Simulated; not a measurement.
## Ga$_{2}$AsP: how the k-point mesh moves the results

The calculation used DFT PBE, scalar-relativistic, plane waves, PAW.

```
Ga P As
1.0
     1.98293    1.27748    6.49972
    -1.89718    1.27877    6.47323
     0.04399   -2.15098    6.41483
Ga P As
2 1 1
Direct
  0.99846 0.95261 0.02427
  0.51049 0.54916 0.43803
  0.61810 0.63091 0.63334
  0.11737 0.12875 0.12552
```

```json
{
 "plane-wave cutoff": "420 eV",
 "occupation rule": "Gaussian smearing, 0.02 eV",
 "spin treatment": "unpolarised"
}
```

The atoms stay fixed while the k-point mesh is varied. ΔE is the energy extrapolated to zero smearing, less that of the reference run (8×8×8). The cell was strained and its atoms displaced at random, so that forces don't vanish. The meshes are Γ-centred. Pressure is positive in compression.

Times are rough; the reference took 16 s on 1 thread of AMD EPYC 9R45 96-Core Processor (Zen 5) (shared host), peak memory 0.85 GiB.

(1) One run gave ΔE = 4933 meV/atom and P = 32.19 GPa. Which k-point mesh did it use, of 1×1×1, 2×2×2, 4×4×4, 6×6×6?

Results:

(1) 1×1×1. All runs:

| mesh | ΔE (meV/atom) | P (GPa) | largest change of a force component (eV/Å) | gap on mesh (eV) | irreducible points | wall time (s) |
| --- | --- | --- | --- | --- | --- | --- |
| 1×1×1 | 4933 | 32.19 | 1.428 | 0.208 | 1 | 0.47 |
| 2×2×2 | 635 | 8.31 | 0.429 | 0.464 | 8 | 0.69 |
| 4×4×4 | 41.3 | 4.80 | 0.032 | 0.473 | 36 | 2.4 |
| 6×6×6 | 4.29 | 4.57 | 0.005 | 0.476 | 112 | 7.1 |
| 8×8×8 | 0.00 | 4.56 | 0.000 | 0.477 | 260 | 16 |

8 further runs of this set didn't finish or converge.